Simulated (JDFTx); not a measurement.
**CaS (Oldhamite) under changes of volume**

One of the cells (22.979 Å³/atom); the others are scaled copies at fixed shape and fractional positions:

```
Ca S
1.0
     0.00000    2.84300    2.84300
     2.84300    0.00000    2.84300
     2.84300    2.84300    0.00000
Ca S
1 1
Direct
  0.00000 0.00000 0.00000
  0.50000 0.50000 0.50000
```

```yaml
Program: JDFTx 1.7.0 (patched build)
Functional: PBEsol
Potentials_or_basis: PseudoDojo-SR-PBEsol-0.4.1-standard with smoothed tails
Cutoff: 925 eV
Density_cutoff: 7401 eV
k_mesh: 8 × 8 × 8
Occupations: fermi-dirac, width 0.05 eV
Spin: no spin polarisation
```

| volume (Å³/atom) | energy over the lowest point (meV/atom) | pressure (GPa) | gap on the mesh (eV) |
| --- | --- | --- | --- |
| 21.600 | 4.43 | 2.2 | 2.07 |
| 22.060 | ? | ? | ? |
| 22.519 | 0.00 | -0.5 | 2.18 |
| 22.979 | 3.21 | -1.7 | 2.23 |
| 23.439 | 9.54 | -2.7 | 2.28 |
| 23.898 | 18.70 | -3.7 | 2.32 |
| 24.358 | 30.39 | -4.5 | 2.36 |

**Question.** What does the run at 22.060 Å³/atom give?

**Answer.** Energy over the lowest point 0.28 meV/atom; pressure 0.7 GPa; gap on the mesh 2.13 eV.

Worked out: A Birch-Murnaghan fit of order 3 (a polynomial in V^(-2/3)) to the other rows has its minimum at 22.32 Å³/atom with B0 = V·E''(V) = 62 GPa and B' = 4.2. It gives 0.28 meV/atom at 22.060 Å³/atom, against the run's 0.28, and -dE/dV = 0.7 GPa, against 0.7. A straight line through the other rows of the gap, of slope 2.42 eV per unit of ln V, gives 2.13 eV, against the run's 2.13.

Energies are extrapolated to zero smearing.

A mesh can miss the band edges.

Timing: 7 timed runs behind this (PBEsol equation of state; inputs of 2 atoms) took 69 s to 2.2 min of wall time each (median 73 s), on one thread of Arm Neoverse V1. Launch command: `jdftx -c 1 -i CaS.in -o CaS.out`. The hosts were shared, so the times are rough.
